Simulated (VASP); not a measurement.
Wanted: the native input for a VASP 6.6.1 run.

```yaml
Task: relaxation of cell and atoms
Functional: BLYP
Dispersion: D3(BJ)
Potentials_or_basis: VASP PAW PBE potentials, release 64 (Ba_sv, Ni, P)
Cutoff: 600 eV
k_mesh: 7 × 7 × 7
Occupations: fermi-dirac, width 0.05 eV
Spin: collinear spin, ferromagnetic start
Starting_moments: "[0.0, 1.0, 1.0, 0.0, 0.0] μB"
Further_INCAR_settings: ALGO = Normal; EDIFF = 1e-06; IBRION = 2; EDIFFG = -0.005; NSW = 60; ISIF = 3
```

The structure of BaNi2P2 lies in POSCAR:

```
BaNi2P2
1.0
   -1.9547469421      1.9547469421      6.0411301560
    1.9547469421     -1.9547469421      6.0411301560
    1.9547469421      1.9547469421     -6.0411301560
Ba Ni P
1 2 2
Direct
    0.0000000000      0.0000000000      0.0000000000
    0.2500000000      0.7500000000      0.5000000000
    0.7500000000      0.2500000000      0.5000000000
    0.3392298700      0.3392298700      0.0000000000
    0.6607701300      0.6607701300      0.0000000000
```

The cell is a database's computed one.

One way to write it, as run:

INCAR

```
AGGAC = 1.0
AGGAX = 1.0
ALDAC = 0.0
ALDAX = 1.0
ALGO = Normal
EDIFF = 1E-6
EDIFFG = -0.005
ENCUT = 600
GGA = B5
IBRION = 2
ISIF = 3
ISMEAR = -1
ISPIN = 2
IVDW = 12
LASPH = T
LCHARG = F
LMAXMIX = 4
LORBIT = 11
LREAL = F
LWAVE = F
MAGMOM = 0 1 1 0 0
NELM = 150
NSW = 60
PREC = Accurate
SIGMA = 0.05
VDW_A1 = 0.4298
VDW_A2 = 4.2359
VDW_S6 = 1.0
VDW_S8 = 2.6996
```

KPOINTS

```
k-points
0
Gamma
  7 7 7
```

Potentials or basis: VASP PAW PBE potentials, release 64 (Ba_sv, Ni, P).

Command:

```bash
$ cat potpaw_PBE.64/Ba_sv/POTCAR potpaw_PBE.64/Ni/POTCAR potpaw_PBE.64/P/POTCAR > POTCAR
$ mpirun -np 1 vasp_std > vasp.out
```

Results of the run:

* Relaxed volume: 18.18 Å³/atom
* Relaxed cell: a = 6.562 Å, b = 6.562 Å, c = 6.562 Å, α = 145.35°, β = 145.35°, γ = 49.81°
* Space group after relaxing (to 0.05 Å): I4/mmm (No. 139)
* Energy gained by relaxing: 5.7 meV/atom
* Ionic steps: 8
* Pressure after relaxing: 0.0 GPa
* Band gap on the k mesh: none (metal or under the smearing width)
* Net moment: 0.00 μB per cell
* Valence electrons inside the program's atomic spheres: Ba 8.00; Ni 9.50; P 2.52
* Dispersion energy per atom: -0.931 eV

Caveat: the PAW data sets were made with another functional, which shifts forces and pressure a little; pairwise dispersion overbinds metals, which lowers pressure and volume.

It took 32 min on 1 thread of AMD EPYC 9R14 (Zen 4), on a shared host, peak memory 0.62 GiB.
